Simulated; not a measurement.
# ZrO2 (Pca2_1): relaxation of cell and atoms with RPBE

Aim: the relaxation of cell and atoms of ZrO2 with RPBE.

Everything below comes from runs of the program. Logs are shortened: lines on timing, memory, paths and dates and some standing lists are left out, and cuts for length are marked.

### 1 Starting point

It takes space group Pca2_1 (No. 29, orthorhombic). Conventional cell: a = 5.260 Å, b = 5.068 Å, c = 5.077 Å, α = 90.00°, β = 90.00°, γ = 90.00°. Zr (site symmetry 1) has 7 O at 2.05 to 2.26 Å as nearest neighbours. O (site symmetry 1) is surrounded by 4 Zr at 2.11 to 2.26 Å. O (site symmetry 1) has 3 Zr at 2.05 to 2.15 Å as nearest neighbours.

Measurements of this composition are mostly on another form, of space group No. 14.

### 2 Relaxation of cell and atoms, RPBE

Input file input.yaml:

```yaml
crystal:
  lattice:
    - [5.26, 0.0, 0.0]
    - [0.0, 5.068, 0.0]
    - [0.0, 0.0, 5.077]
  atoms:
    - { symbol: Zr, position: [0.53, 0.733, 0.25] }
    - { symbol: Zr, position: [0.47, 0.267, 0.75] }
    - { symbol: Zr, position: [0.03, 0.267, 0.25] }
    - { symbol: Zr, position: [0.97, 0.733, 0.75] }
    - { symbol: O, position: [0.729, 0.463, 0.5] }
    - { symbol: O, position: [0.271, 0.537, 0.0] }
    - { symbol: O, position: [0.229, 0.537, 0.5] }
    - { symbol: O, position: [0.771, 0.463, 0.0] }
    - { symbol: O, position: [0.861, 0.932, 0.394] }
    - { symbol: O, position: [0.139, 0.068, 0.894] }
    - { symbol: O, position: [0.361, 0.068, 0.394] }
    - { symbol: O, position: [0.639, 0.932, 0.894] }
hamiltonian:
  xc: rpbe
  pseudopotentials: { kind: paw }
kpoints:
  mp_grid: { grid: [5, 5, 5] }
scf:
  occupations: { method: fermi_dirac, width: 0.05 }
output:
  forces: true
  stress: true
  eigenvalues: true
relax:
  f_tol: 0.01
  max_steps: 40
  cell: { stress_tol: 0.05 }
```

Potentials or basis: built-in PAW.

Launch:

```console
$ dft run input.yaml --threads 4 --pin off --max-ram 11264MiB --backend cpu --events-out ev --progress --plain --runs-dir out
```

Log:

```text
Warning: RAYON_NUM_THREADS=4 ignored (pool sized by the plan → 4); use --threads N
Engine: dft, aarch64-unknown-linux-gnu
Pseudopotentials: kind: paw
Pseudopotential: Zr, paw, valence charge 12, recommended cutoff 420 eV (normal), Zr.paw
Pseudopotential: O, paw, valence charge 6, recommended cutoff 420 eV (normal), O.paw
Functional definition: RPBE
  parameter kappa = 0.804
  parameter beta = 0.06672455060314922
  exchange = rpbe_x(kappa = kappa, mu = beta*pi^2/3)
  correlation = pbe_c(beta = beta)
Crystal: 12 atoms, lattice volume = 135.341 Å³
Basis set: ecut = 420 eV, 2629 PW (Γ), exchange–correlation on 72×72×72 points (8 copies of the dense FFT grid, shifted against one another)
Bands: 60, of which v1, the nominal top of the filled ones, is band 48 counted from 1 (47 counted from 0)
Symmetry: 4 space group operations
Space group: Pca21 (ITA 29), of the structure as read, at distance tolerance 5.1e-5 Å
k-points: 27 of 125 (time reversal used)
Non-local potential: Zr, projectors of the file, l = 0: 3, l = 1: 2, l = 2: 2, l = 3: 2
Non-local potential: O, projectors of the file, l = 0: 2, l = 1: 2, l = 2: 1
PAW form: soft (Blöchl's): semilocal exchange-correlation on the pseudo side does not see the compensation charge
PAW frozen core: Zr, regenerated for the run's functional, and the local potential with it (the file was generated under x = pbe(κ = 0.804, μ = 0.2195149727645171), c = pbe(β = 0.06672455060314922))
PAW frozen core: O, regenerated for the run's functional, and the local potential with it (the file was generated under x = pbe(κ = 0.804, μ = 0.2195149727645171), c = pbe(β = 0.06672455060314922))
PAW one-centre angular grid: Zr, 590 points (default); XC on 64 Gauss nodes
PAW one-centre angular grid: O, 110 points (default); XC on 64 Gauss nodes
Initial density: superposition of atomic densities (neutral atoms: chi_scale 0, normalization atom), corrected by the library's trained network
Initial wavefunctions: pseudopotential atomic-orbital guess
Functional: x = rpbe, c = pbe(β = 0.06672455060314922)
SCF iter   1: F=—  HF=-21336.403710 eV  |F-HF|=—  |Δ(HF+E_count)|=         —  Δρ=5.50e-3  dr2=3.50e-2  ethr=1.77e-3  ⟨swp⟩=5.1  Hψ=6215  notcnv=0
preconditioner: auto → Resta (q_TF=auto, 2.577 Å⁻¹)  ε∞=4.2  [insulator: Δε(μ)=4.015 eV  Ē_g=16.770 eV  σ=0.050 eV  W_gap=1.00  n_scr=32 (ndim 8)  ℏωp=29.9 eV  f_vac=0.004  D(μ)=0.00/eV (n_scr^D=0)  ε∞_Penn≈4.2]
SCF iter   2: F=—  HF=-21336.399832 eV  |F-HF|=—  |Δ(HF+E_count)|=   3.88e-3  Δρ=2.89e-3  dr2=4.40e-3  ethr=3.65e-5  ⟨swp⟩=2.0  Hψ=2571  notcnv=0  defer=56
SCF iter   3: F=—  HF=-21336.400568 eV  |F-HF|=—  |Δ(HF+E_count)|=   7.35e-4  Δρ=1.38e-3  dr2=1.59e-3  ethr=4.59e-6  ⟨swp⟩=2.1  Hψ=2030  notcnv=0  defer=56
SCF iter   4: F=—  HF=-21336.401129 eV  |F-HF|=—  |Δ(HF+E_count)|=   5.62e-4  Δρ=2.03e-4  dr2=4.50e-5  ethr=1.66e-6  ⟨swp⟩=2.0  Hψ=2117  notcnv=0  defer=56
SCF iter   5: F=—  HF=-21336.400964 eV  |F-HF|=—  |Δ(HF+E_count)|=   1.66e-4  Δρ=1.36e-4  dr2=1.91e-5  ethr=4.69e-8  ⟨swp⟩=2.0  Hψ=2334  notcnv=0  defer=56
SCF iter   6: F=—  HF=-21336.400970 eV  |F-HF|=—  |Δ(HF+E_count)|=   6.64e-6  Δρ=2.84e-5  dr2=1.01e-6  ethr=1.99e-8  ⟨swp⟩=2.0  Hψ=2332  notcnv=0  defer=56
SCF iter   7: F=-21336.400972 eV  HF=-21336.400972 eV  |F-HF|=1.11e-7  |Δ(HF+E_count)|=   1.51e-6  Δρ=7.21e-6  dr2=6.53e-8  ethr=1.04e-10  ⟨swp⟩=8.7  Hψ=7536  notcnv=0
SCF 1 converged in 7 iterations: F = -21336.400972 eV  dr2 = 6.53e-8
relax step   1: F+E_penalty+E_count = -21336.40097206 eV  Δ(F+E_penalty+E_count) = +0.000e0 eV  max|allowed force component| = 2.075e-1 eV/Å  Δτ_max = 0.0000 Å  P = +10.693 GPa  Ω = 135.341 Å³  (7 SCF iters, dr2 threshold 1.00e-7 eV, accepted)
Crystal: 12 atoms, lattice volume = 142.746 Å³
Basis set: ecut = 420 eV, 2809 PW (Γ), exchange–correlation on 72×72×72 points (8 copies of the dense FFT grid, shifted against one another)
Initial density: handed on by an earlier stage of this run
Initial wavefunctions: those handed on with the density
iter 1 solved again at ethr=7.83e-5 eV; its pass at ethr=3.10e-3 eV (dr2=7.51e-2 eV) is discarded
SCF iter   1: F=—  HF=-21336.590994 eV  |F-HF|=—  |Δ(HF+E_count)|=         —  Δρ=8.12e-3  dr2=7.50e-2  ethr=7.83e-5  ⟨swp⟩=1.0  Hψ=8460  notcnv=0
preconditioner: auto → Resta (q_TF=auto, 2.554 Å⁻¹)  ε∞=4.2  [insulator: Δε(μ)=3.794 eV  Ē_g=16.417 eV  σ=0.050 eV  W_gap=1.00  n_scr=32 (ndim 8)  ℏωp=29.2 eV  f_vac=0.017  D(μ)=0.00/eV (n_scr^D=0)  ε∞_Penn≈4.2]
[... 98 lines left out ...]
preconditioner: auto → Resta (q_TF=auto, 2.554 Å⁻¹)  ε∞=4.1  [insulator: Δε(μ)=3.909 eV  Ē_g=16.482 eV  σ=0.050 eV  W_gap=1.00  n_scr=32 (ndim 8)  ℏωp=29.2 eV  f_vac=0.011  D(μ)=0.00/eV (n_scr^D=0)  ε∞_Penn≈4.1]
SCF iter   2: F=—  HF=-21336.636991 eV  |F-HF|=—  |Δ(HF+E_count)|=   1.36e-4  Δρ=3.37e-5  dr2=1.61e-7  ethr=7.64e-10  ⟨swp⟩=2.0  Hψ=2484  notcnv=0
SCF iter   3: F=—  HF=-21336.637007 eV  |F-HF|=—  |Δ(HF+E_count)|=   1.60e-5  Δρ=1.73e-5  dr2=3.64e-8  ethr=1.68e-10  ⟨swp⟩=2.0  Hψ=2266  notcnv=0
SCF iter   4: F=—  HF=-21336.637013 eV  |F-HF|=—  |Δ(HF+E_count)|=   5.49e-6  Δρ=2.56e-6  dr2=3.72e-9  ethr=3.80e-11  ⟨swp⟩=2.0  Hψ=2484  notcnv=0
SCF iter   5: F=—  HF=-21336.637013 eV  |F-HF|=—  |Δ(HF+E_count)|=   9.20e-8  Δρ=4.52e-7  dr2=2.97e-10  ethr=3.88e-12  ⟨swp⟩=2.0  Hψ=2495  notcnv=0
SCF iter   6: F=-21336.637013 eV  HF=-21336.637013 eV  |F-HF|=6.91e-11  |Δ(HF+E_count)|=  7.31e-10  Δρ=3.20e-7  dr2=1.18e-10  ethr=1.00e-12  ⟨swp⟩=5.0  Hψ=5565  notcnv=0
SCF 10 converged in 6 iterations: F = -21336.637013 eV  dr2 = 1.18e-10
relax step  10: F+E_penalty+E_count = -21336.63701267 eV  Δ(F+E_penalty+E_count) = -1.618e-3 eV  max|allowed force component| = 3.353e-3 eV/Å  Δτ_max = 0.0000 Å  P = +0.015 GPa  Ω = 142.711 Å³  stress off target by 2.73e-2 GPa  SCF on the basis re-selected at this cell (its energy is not comparable with the rows above)  (6 SCF iters)
basis re-selected at this cell: Δ(F+E_penalty+E_count) = -1.618e-3 eV, ΔP = +0.010 GPa vs the last step (what re-selecting the basis moved, of the pressure what is left beyond the Pulay correction that the steps carried, after the strain that the cell walked since its last selection, with what the two solves' SCF thresholds leave and, on support functions, any second-order correction that the steps lacked; it is no measure of the basis error at this ecutwfc). The dense FFT grid was sized anew with the basis: this SCF ran on 40×36×36 points, the steps before it on 36×36×36, so part of this shift can come from that change (see relax.cell in the input reference). This SCF's stress stands 2.73e-2 GPa from its target on what of the cell is left free (relax.cell.stress_tol is 5.00e-2 GPa) and its largest allowed force component is 3.35e-3 eV/Å (relax.f_tol is 1.00e-2 eV/Å): within both
SCF converged after 6 iterations
Free energy (F): -21336.637013 eV
Harris-Foulkes:  -21336.637013 eV  (|F-HF|=6.91e-11)
Internal energy: -21336.637013 eV  (E = F + TS)
E sigma→0 (E₀):  -21336.637013 eV
Fermi energy:    12.456939 eV
--- Per-component energies (eV) ---
  E_band       = -363.518445
  E_kinetic    = 2741.974000
  E_local      = -4908.356293  (includes V_loc(G=0)·N_el)
  E_nonlocal   = 675.110039
  E_hartree    = 1623.640861
  E_xc         = -1248.746939
  E_vxc        = -1528.143223  (∫ρ·V_xc dr)
  E_paw        = -13111.474534  (= ΣΔE_a)
  E_vpaw       = -591.404152  (= ΣTr[D̂ρ^β])
  E_aug_tail   = 0.019578  (compensation charges beyond the density's cutoff)
  E_ewald      = -7108.326005
  E_core_change = -0.477720  (= ΣΔE_core)
  E_smearing   = -0.000000  (= −TS)
  E_closure    = 0.000000  (closes the sum)
  Σ components = -21336.637013   (vs F -21336.637013, Δ=0.00e0)
--- Forces (eV/Å), atoms counted from 1 ---
  atom   1  Zr    -0.00033024    -0.00335271    -0.00277626
  atom   2  Zr     0.00033024     0.00335271    -0.00277626
  atom   3  Zr    -0.00033024     0.00335271    -0.00277626
  atom   4  Zr     0.00033024    -0.00335271    -0.00277626
  atom   5  O     -0.00127571     0.00133681     0.00032829
  atom   6  O      0.00127571    -0.00133681     0.00032829
  atom   7  O     -0.00127571    -0.00133681     0.00032829
  atom   8  O      0.00127571     0.00133681     0.00032829
  atom   9  O      0.00233756    -0.00175644     0.00244877
  atom  10  O     -0.00233756     0.00175644     0.00244877
  atom  11  O      0.00233756     0.00175644     0.00244877
  atom  12  O     -0.00233756    -0.00175644     0.00244877
  max |Σ_I F_I| component: 3.21e-6 eV/Å
--- Stress (GPa, compression-positive) ---
        0.009960       0.000000       0.000000
        0.000000       0.027294       0.000000
        0.000000       0.000000       0.007345
  P = ⅓ Tr σ = 0.0149 GPa (0.149 kbar)
--- Band table (eV; the first three rows and the last of 27) ---
  k-point 0: bands = ["-37.2704", "-37.2252", "-37.2227", "-37.2196", "-15.7405", "-15.7336", "-15.7013", "-15.4015", "-15.3435", "-15.2925", "-15.2880", "-15.2715", "-15.2582", "-15.1505", "-15.1428", "-15.1308", "-7.0162", "-5.9526", "-5.8861", "-5.8109", "-5.2805", "-5.2535", "-5.2504", "-5.0634", "5.6952", "5.7815", "5.9357", "6.1928", "6.3885", "6.4763", "7.6563", "7.6711", "7.8823", "7.8910", "8.2351", "8.3802", "8.5609", "8.7987", "8.8171", "9.1318", "9.1385", "9.3815", "9.4534", "9.6363", "9.8246", "10.3082", "10.4223", "10.5434", "14.8860", "14.9209", "15.1551", "15.2998", "15.3423", "15.5856", "15.8835", "16.1063", "16.3054", "16.4383", "16.5210", "16.7406"]
  k-point 1: bands = ["-37.2655", "-37.2250", "-37.2244", "-37.2229", "-15.6957", "-15.6939", "-15.6797", "-15.4363", "-15.3295", "-15.3284", "-15.3085", "-15.2720", "-15.2329", "-15.1816", "-15.1652", "-15.1547", "-6.8640", "-5.9453", "-5.8619", "-5.8345", "-5.3671", "-5.2652", "-5.2386", "-5.1249", "5.8163", "5.8613", "6.0562", "6.2811", "6.4697", "6.8577", "7.4388", "7.4745", "7.6568", "7.9439", "8.0141", "8.3962", "8.4165", "8.6302", "8.8332", "9.1431", "9.2359", "9.3014", "9.6008", "9.6747", "9.6977", "10.2408", "10.3765", "10.4648", "14.7289", "14.8988", "15.1117", "15.2258", "15.5150", "15.6803", "15.7916", "15.8599", "16.4660", "16.6410", "16.7530", "16.8253"]
  k-point 2: bands = ["-37.2529", "-37.2372", "-37.2243", "-37.2235", "-15.6176", "-15.5995", "-15.5792", "-15.5266", "-15.4214", "-15.3629", "-15.2999", "-15.2933", "-15.2221", "-15.2111", "-15.1998", "-15.1828", "-6.4714", "-6.0234", "-5.9220", "-5.8817", "-5.4425", "-5.2830", "-5.2354", "-5.2225", "5.9085", "6.1297", "6.5622", "6.6318", "6.8941", "6.9944", "7.0239", "7.0875", "7.2205", "7.8916", "7.9977", "8.1257", "8.3987", "8.6828", "8.6976", "8.8255", "8.8642", "9.1230", "9.6965", "9.7308", "10.0750", "10.2163", "10.3128", "10.3449", "14.5578", "14.7175", "14.9848", "15.1055", "15.7581", "15.7629", "15.7993", "15.8820", "16.7189", "16.7964", "16.8554", "16.9136"]
  k-point 26: bands = ["-37.2395", "-37.2355", "-37.2320", "-37.2305", "-15.7098", "-15.6947", "-15.6771", "-15.6469", "-15.2907", "-15.2631", "-15.2405", "-15.2247", "-15.2080", "-15.1939", "-15.1799", "-15.1684", "-6.2712", "-6.1739", "-6.1049", "-6.0731", "-5.2893", "-5.2397", "-5.2141", "-5.1515", "6.4845", "6.6449", "6.7029", "6.7540", "6.8355", "6.8985", "7.0012", "7.0775", "7.7771", "7.9570", "8.1136", "8.2254", "8.4345", "8.5384", "8.6853", "8.8806", "9.0471", "9.1354", "9.1667", "9.3364", "9.5803", "9.7709", "9.8404", "9.9892", "14.4758", "14.6926", "14.7237", "14.9460", "15.3820", "15.4838", "15.5908", "15.7450", "16.1233", "16.3491", "16.4386", "16.7007"]
--- Relaxed structure (8 steps of the walk, 8 accepted, 2 SCFs on fresh bases) ---
  F+E_penalty+E_count = -21336.63701267 eV   max|allowed force component| = 3.353e-3 eV/Å   (the final SCF, on the basis selected at the relaxed cell)
  cell:  # Å, volume = 142.7113 Å³
    - [5.386668469683852, 0.0, 0.0]
    - [0.0, 5.12886688978984, 0.0]
    - [0.0, 0.0, 5.165551171082247]
  atoms:
    - { symbol: Zr, position: [0.5304496011312246, 0.7356775470176218, 0.24732498244583087] }
    - { symbol: Zr, position: [0.46955039886877536, 0.26432245298237833, 0.747324982445831] }
    - { symbol: Zr, position: [0.030449601131224566, 0.26432245298237833, 0.24732498244583087] }
    - { symbol: Zr, position: [0.9695503988687754, 0.7356775470176218, 0.747324982445831] }
    - { symbol: O, position: [0.7185509953989556, 0.46967723996315897, 0.49793242606644506] }
    - { symbol: O, position: [0.2814490046010444, 0.530322760036841, -0.002067573933555087] }
    - { symbol: O, position: [0.21855099539895562, 0.530322760036841, 0.49793242606644506] }
    - { symbol: O, position: [0.7814490046010443, 0.46967723996315897, -0.002067573933555087] }
    - { symbol: O, position: [0.8627419681011227, 0.9397126518420506, 0.3987425914877244] }
    - { symbol: O, position: [0.13725803189887734, 0.06028734815794983, 0.8987425914877243] }
    - { symbol: O, position: [0.36274196810112264, 0.06028734815794983, 0.3987425914877244] }
    - { symbol: O, position: [0.6372580318988774, 0.9397126518420506, 0.8987425914877243] }
```

Wall time 56 s (4 threads of Arm Neoverse V2, shared host); peak memory 0.57 GiB.

Results:

| Quantity | Value |
| --- | --- |
| Free energy | -21336.6370 eV |
| Relaxed volume | 11.89 Å³/atom |
| Relaxed cell | a = 5.387 Å, b = 5.129 Å, c = 5.166 Å, α = 90.00°, β = 90.00°, γ = 90.00° |
| Space group after relaxing (to 0.05 Å) | Pca2_1 (No. 29) |
| Energy gained by relaxing | 19.7 meV/atom |
| Ionic steps | 10 |
| Pressure after relaxing | 0.0 GPa |
| Largest force after relaxing | 0.004 eV/Å |
| Band gap on the k mesh | 3.91 eV, indirect (least direct gap 4.08 eV) |

Forces in eV/Å, atoms in the order of the input:
```
Zr   0.000 -0.003 -0.003
Zr   0.000  0.003 -0.003
Zr   0.000  0.003 -0.003
Zr   0.000 -0.003 -0.003
O   -0.001  0.001  0.000
O    0.001 -0.001  0.000
O   -0.001 -0.001  0.000
O    0.001  0.001  0.000
O    0.002 -0.002  0.002
O   -0.002  0.002  0.002
O    0.002  0.002  0.002
O   -0.002 -0.002  0.002
```

Step by step:
```tsv
step	energy change (eV)	largest force (eV/Å)	volume (Å³)
1	0.0000	0.2496	135.34
2	-0.1762	0.1263	142.75
3	-0.1904	0.1171	141.76
4	-0.1919	0.0984	142.64
5	-0.1994	0.0334	142.08
6	-0.1996	0.0469	142.39
7	-0.2006	0.0042	142.28
8	-0.2353	0.0038	142.28
9	-0.2344	0.0042	142.71
10	-0.2360	0.0044	142.71
```

Final structure:
```
CELL_PARAMETERS angstrom
5.38667 0.00000 0.00000
0.00000 5.12887 0.00000
0.00000 0.00000 5.16555
ATOMIC_POSITIONS crystal
Zr 0.53045 0.73568 0.24732
Zr 0.46955 0.26432 0.74732
Zr 0.03045 0.26432 0.24732
Zr 0.96955 0.73568 0.74732
O 0.71855 0.46968 0.49793
O 0.28145 0.53032 0.99793
O 0.21855 0.53032 0.49793
O 0.78145 0.46968 0.99793
O 0.86274 0.93971 0.39874
O 0.13726 0.06029 0.89874
O 0.36274 0.06029 0.39874
O 0.63726 0.93971 0.89874
```

Levels at points of the mesh, in eV from the valence-band top:
```
           k point  band 44  band 45  band 46  band 47  band 48  band 49  band 50  band 51  band 52  band 53
(0.00, 0.00, 0.00)    -0.91    -0.72    -0.24    -0.12     0.00     4.34     4.38     4.61     4.76     4.80
```

Caveat: odd divisions of the mesh miss points on the zone boundary, where band edges often lie, so the gap on the mesh can be too wide; the plane-wave basis is chosen anew once the cell has moved, so the energies of steps on either side of that aren't comparable; the pressure holds a Pulay correction of +0.6 GPa for the finite cutoff; the PAW data sets come from PBE, with cores solved anew for the run's functional, which leaves a small shift of forces and pressure. Zero-point motion and thermal expansion aren't in these numbers.
